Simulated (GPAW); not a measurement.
TiNb: band structure with PBEsol

TiNb:

```
CELL_PARAMETERS angstrom
1.64100 -2.31805 0.00000
1.64100 2.31805 0.00000
0.00000 0.00000 4.64595
ATOMIC_POSITIONS crystal
Nb 0.00000 0.00000 0.00000
Ti 0.50000 0.50000 0.50000
```

The cell comes from a database or a generator and needn't be the stable form of this composition.

| Property | Result |
| --- | --- |
| Program | GPAW 26.7.0 |
| Task | band structure |
| Functional | PBEsol |
| Potentials or basis | PAW data sets generated in the run's folder for this functional |
| Cutoff | 600 eV |
| Basis | pw |
| k mesh | 10 × 10 × 6 |
| Occupations | fermi-dirac, width 0.05 eV |
| Spin | no spin polarisation |
| Maxiter | 150 |
| Band path | GXSRAZGYX1A1TY,ZT |
| Band points | 60 |

```yaml
Pressure: -6.3 GPa
Band_gap_along_the_path: none (metal or under the smearing width)
```

Stress tensor (GPa, compression positive):
```
-6.85  0.00  0.00
 0.00 -6.20  0.00
 0.00  0.00 -5.81
```

Levels at the corners of the path, in eV from the Fermi level:
```tsv
point	band 9	band 10	band 11	band 12	band 13	band 14	band 15	band 16
Γ	-5.94	-3.17	-1.17	0.73	0.74	0.75	1.67	2.70
X	-2.45	-2.30	-1.97	-1.17	0.40	2.76	2.85	3.13
S	-2.56	-1.62	-1.53	-0.77	-0.42	0.22	2.47	3.07
R	-3.32	-3.04	-1.23	-0.66	1.31	2.07	2.77	2.87
A	-1.73	-1.69	-1.15	-0.74	-0.69	-0.49	3.09	3.11
Z	-4.20	-3.83	-0.75	-0.23	0.18	0.49	2.32	2.38
Γ	-5.94	-3.17	-1.17	0.73	0.74	0.75	1.67	2.70
Y	-3.51	-2.95	-2.55	-0.99	1.63	2.91	3.40	4.00
X1	-2.45	-2.30	-1.97	-1.17	0.40	2.76	2.85	3.13
A1	-1.73	-1.69	-1.15	-0.74	-0.69	-0.49	3.09	3.11
T	-2.88	-2.05	-1.48	-0.79	0.84	1.19	1.71	1.95
Y	-3.51	-2.95	-2.55	-0.99	1.63	2.91	3.40	4.00
Z	-4.20	-3.83	-0.75	-0.23	0.18	0.49	2.32	2.38
T	-2.88	-2.05	-1.48	-0.79	0.84	1.19	1.71	1.95
```

It took 86 s on 1 thread of Arm Neoverse V2, with other jobs on the host, peak memory 0.31 GiB.
